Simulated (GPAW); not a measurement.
Runs of GPAW 26.7.0 on TiAu. It takes space group P-6m2 (No. 187, hexagonal). Conventional cell: a = 2.986 Å, b = 2.986 Å, c = 4.554 Å, α = 90.00°, β = 90.00°, γ = 120.00°. Au (site symmetry -6m2) is surrounded by 6 Ti at 2.86 Å and 6 Au at 2.99 Å. Ti (site symmetry -6m2) has 6 Au at 2.86 Å and 6 Ti at 2.99 Å as nearest neighbours. Measurements of this composition are mostly on another form, of space group No. 51.

```csv
task,level,potentials or basis,cell,k mesh,cutoff (eV),maxiter,optimizer,fmax,max steps,kernel,other keys,gap on the mesh (eV),pressure (GPa),relaxed volume (Å³/atom)
relaxation of cell and atoms,PBEsol+D3,"PAW data sets generated in the run's folder for this functional, pw",relaxed,7 × 7 × 4,600,150,LBFGS,0.01 eV/Å,40,-,-,none,0.0,15.96
relaxation of cell and atoms,LDA,"the program's PAW data sets (release 1.2.1) made for this functional, pw",relaxed,7 × 7 × 4,600,150,BFGS,0.01 eV/Å,100,-,-,none,0.0,16.22
optical spectrum,LDA,"the program's PAW data sets (release 1.2.1) made for this functional, pw",as given,8 × 8 × 5,450,100,-,-,-,ALDA,"several, not listed",none,-,-
relaxation of cell and atoms,RPBE+D3,"the program's PAW data sets (release 1.2.1) made for this functional, pw",relaxed,7 × 7 × 4,600,150,BFGS,0.02 eV/Å,40,-,-,none,0.1,17.17
single point,LDA,"the program's PAW data sets (release 1.2.1) made for this functional, pw",as given,8 × 8 × 5,450,120,-,-,-,-,-,none,(a),-
```

Alike in all rows: no spin polarisation; smearing fermi-dirac 0.05 eV.

Estimate the missing entries.

(a) -11.0.

Caveats: with these Cu and Au data sets, volumes or pressures lay over 1.5 % or 2 GPa off other programs in two to four cells of ten (some runs); the real-space grid changes only in steps as the cell moves (some runs); pairwise dispersion overbinds metals, which lowers pressure and volume (some runs); the intraband term hangs on this k mesh (some runs); the long-wavelength limit can be off by several per cent where d states take part (some runs); spectra need much finer meshes, so this one isn't converged (some runs); these spectra lack excitons (some runs).

A k mesh can miss the band edges, and the runs leave out spin-orbit coupling on Au.

A gap of «none» marks a metal or a gap under the smearing width.

Run times: 5 timed runs behind this (inputs of 2 atoms) needed 12 s to 1.7 min of wall time each (median 74 s), on one thread of Arm Neoverse V1 or Arm Neoverse V2. Of these: LDA single point, 12 s; RPBE+D3 cell relaxation, 74 s; PBEsol+D3 cell relaxation, 85 s; LDA cell relaxation, 1.7 min. The times give a sense of scale, and aren't a controlled comparison. The hosts were shared, so the times are rough.
